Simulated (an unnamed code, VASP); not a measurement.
**BaO2: VASP beside the unnamed code**

INCAR

```
SYSTEM = BaO2
ALGO     = Normal         ! electronic algorithm
EDIFF    = 1E-7           ! SCF threshold, eV
ENCUT    = 520            ! plane-wave cutoff, eV
GGA      = PE             ! functional
ISIF     = 2              ! what is computed and relaxed
ISMEAR   = -1             ! smearing method
LASPH    = .TRUE.         ! aspherical terms in the spheres
LCHARG   = .FALSE.        ! write CHGCAR
LREAL    = .FALSE.        ! projectors in reciprocal space
LWAVE    = .FALSE.        ! write WAVECAR
NBANDS   = 18             ! bands
NELM     = 60             ! most SCF steps
PREC     = Accurate       ! precision mode
SIGMA    = 0.05           ! smearing width, eV
```

Contents of KPOINTS:

```
k-points
0
G
  10 10 10
  0 0 0
```

Contents of POSCAR:

```
BaO2
1.0
   -1.9258133948      1.9258133948      3.4339011674
    1.9258133948     -1.9258133948      3.4339011674
    1.9258133948      1.9258133948     -3.4339011674
Ba O
1 2
Direct
    0.0000000000      0.0000000000      0.0000000000
    0.6093000000      0.6093000000      0.0000000000
    0.3907000000      0.3907000000      0.0000000000
```

The input input.yaml:

```yaml
crystal:
  lattice:
    - [-1.9258133948, 1.9258133948, 3.4339011674]
    - [1.9258133948, -1.9258133948, 3.4339011674]
    - [1.9258133948, 1.9258133948, -3.4339011674]
  atoms:
    - { symbol: Ba, position: [0.0, 0.0, 0.0] }
    - { symbol: O, position: [0.6093, 0.6093, 0.0] }
    - { symbol: O, position: [0.3907, 0.3907, 0.0] }
hamiltonian:
  xc: pbe
  pseudopotentials: { kind: paw }
kpoints:
  mp_grid: { grid: [10, 10, 10] }
scf:
  occupations: { method: fermi_dirac, width: 0.05 }
output:
  forces: true
  stress: true
  eigenvalues: true
  write_density: true
  write_potential: true
  elf: true
  volumetric_format: npy
```

Change from the starting cell: volume scaled by 1.04.

Alike in both runs: task single point; functional PBE; k mesh 10 × 10 × 10; occupations fermi-dirac, width 0.05 eV; no spin polarisation.

|  | VASP | unnamed code |
| --- | --- | --- |
| version | VASP 6.6.1 | unnamed code |
| potentials or method | VASP PAW PBE potentials, release 64 (Ba_sv, O) | unnamed-code PAW |
| plane-wave cutoff (eV) | 520 | 420 |
| valence electrons in the cell | 22 | 22 |

|  | VASP | unnamed code | unnamed code less VASP |
| --- | --- | --- | --- |
| gap on the k mesh at the Fermi level (eV) | 2.22 | 2.32 | +0.100 |
| least direct gap on the mesh (eV) | 2.22 | 2.32 | +0.100 |
| pressure (GPa) | 1.5 | -0.4 | -1.89 |
| largest component of the traceless stress (GPa) | 0.56 | 0.04 | -0.523 |
| rms of the force components (eV/Å) | 0.031 | 0.120 | +0.0895 |

Atom by atom the forces differ by 0.089 eV/Å (rms over components). The functional is the same, so the differences come from potentials, cutoffs and numerics.

Caveats: spin-orbit coupling is left out, which moves the levels of the heavy elements; the pressure holds a Pulay correction of +0.5 GPa for the finite cutoff (unnamed code). A k mesh can miss the band edges.

How long it took:

|  | VASP | unnamed code |
| --- | --- | --- |
| wall time | not given | 3.2 s |
| run on | 1 core | 2 threads |
| processor | Intel Xeon Platinum 8488C (Sapphire Rapids) | Arm Neoverse V1 |
| launch command | `mpirun -np 1 vasp_std > vasp.out` | `dft run input.yaml --threads 2 --pin off --max-ram 5120MiB --backend cpu --events-out ev --progress --plain --runs-dir out` |

Each run was timed once on a host shared with other jobs, which can slow it. A run may also have computed things that aren't shown. The unnamed code was a development build.
